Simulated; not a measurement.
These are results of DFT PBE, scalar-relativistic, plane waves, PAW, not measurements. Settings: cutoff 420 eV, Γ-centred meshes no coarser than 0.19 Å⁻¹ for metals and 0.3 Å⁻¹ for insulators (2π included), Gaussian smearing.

All energies are static (0 K, no zero-point motion). Only the structures computed here compete, so a lower one can exist. The k mesh leaves about 4 meV/atom of noise in metals. No dispersion correction is applied, so the spacing between layers, chains or molecules is poorly fixed, and with it the volume and density (GeSe2 I4/mmm). No run is spin-polarised.

5 distinct structures were compared, and 3 of them are shown here.

Problem. Order these relaxed structures of GeSe₂ by energy, lowest first, with the energy over the lowest of them.
A.

```xyz
3
Lattice="-1.9197 1.9197 5.1212 1.9197 -1.9197 5.1212 1.9197 1.9197 -5.1212" Properties=species:S:1:pos:R:3 pbc="T T T"
Ge    0.0000    0.0000    0.0000
Se    0.0000    0.0000    6.3294
Se    0.0000    0.0000    3.9130
```

B.

```xyz
6
Lattice="-3.0337 3.0337 4.8257 3.0337 -3.0337 4.8257 3.0337 3.0337 -4.8257" Properties=species:S:1:pos:R:3 pbc="T T T"
Ge    0.0000    0.0000    4.8257
Ge    3.0337    0.0000    2.4128
Se    4.4517    1.5169    1.2064
Se    1.5169    1.6157   -1.2064
Se   -1.4180    1.5169    6.0321
Se    1.5169    1.4180    3.6193
```

C.

```xyz
3
Lattice="4.7449 0.0000 0.0000 -2.3725 4.1092 0.0000 0.0000 0.0000 3.4064" Properties=species:S:1:pos:R:3 pbc="T T T"
Ge    0.0000    0.0000    0.0000
Se    0.0000    2.7395    1.7032
Se    2.3725    1.3697    1.7032
```

Solution. B (0 meV/atom), A (380 meV/atom), C (687 meV/atom).

Run times: 9 of the runs behind this (PBE cell relaxation; inputs of 2 to 6 atoms) needed 20 s to 4.9 min of wall time each (median 93 s), on 1 to 4 threads of Arm Neoverse V1 or Intel Xeon Platinum 8259CL (Skylake/Cascade Lake), where recorded. Launch command of the longest: `dft run input.yaml --threads 1 --pin off --max-ram 2560MiB --backend cpu --events-out ev --progress --plain --runs-dir out`. Some hosts were shared with other jobs. The program was a development build.
